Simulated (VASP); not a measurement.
Crystal: Be2Ag.

```xyz
6
Lattice="0.0000 3.2041 3.2041 3.2041 0.0000 3.2041 3.2041 3.2041 0.0000" Properties=species:S:1:pos:R:3 pbc="T T T"
Be    0.8010    0.8010    0.8010
Be    0.8010    2.4031    2.4031
Be    2.4031    2.4031    0.8010
Be    2.4031    0.8010    2.4031
Ag    3.2041    3.2041    3.2041
Ag    4.8062    4.8062    4.8062
```

* Program: VASP 6.6.1
* Task: relaxation of cell and atoms
* Functional: PBEsol
* Potentials or basis: VASP PAW PBE potentials, release 64 (Be, Ag)
* Cutoff: 600 eV
* k mesh: 10 × 10 × 10
* Occupations: gaussian, width 0.1 eV
* Spin: no spin polarisation

At the start: pressure -4.1 GPa; volume 10.96 Å³/atom.

Problem. How do energy, volume and symmetry change on relaxing?

Solution. Over 3 steps the energy falls by 4.6 meV/atom and the volume is 10.62 Å³/atom (-3.2 %); space group Fd-3m (No. 227, to 0.05 Å).

Step by step:
```tsv
step	energy change (eV)	largest force (eV/Å)	pressure (GPa)	volume (Å³)
1	0.0000	0.0000	-4.13	65.79
2	-0.0254	0.0000	1.28	63.13
3	-0.0277	0.0000	0.01	63.70
```

Final structure:
```
Be Ag
1.0
     0.00000    3.16988    3.16988
     3.16988    0.00000    3.16988
     3.16988    3.16988    0.00000
Be Ag
4 2
Direct
  0.12500 0.12500 0.12500
  0.62500 0.12500 0.12500
  0.12500 0.12500 0.62500
  0.12500 0.62500 0.12500
  0.50000 0.50000 0.50000
  0.75000 0.75000 0.75000
```

Caveat: the PAW data sets were made with another functional, which shifts forces and pressure a little.

Timing: the PBEsol cell relaxation behind this (6 atoms in its input) took 1.8 min of wall time on one MPI rank of AMD EPYC 9R14 (Zen 4). Command: `mpirun -np 1 vasp_std > vasp.out`. The host was shared, so the time is rough.
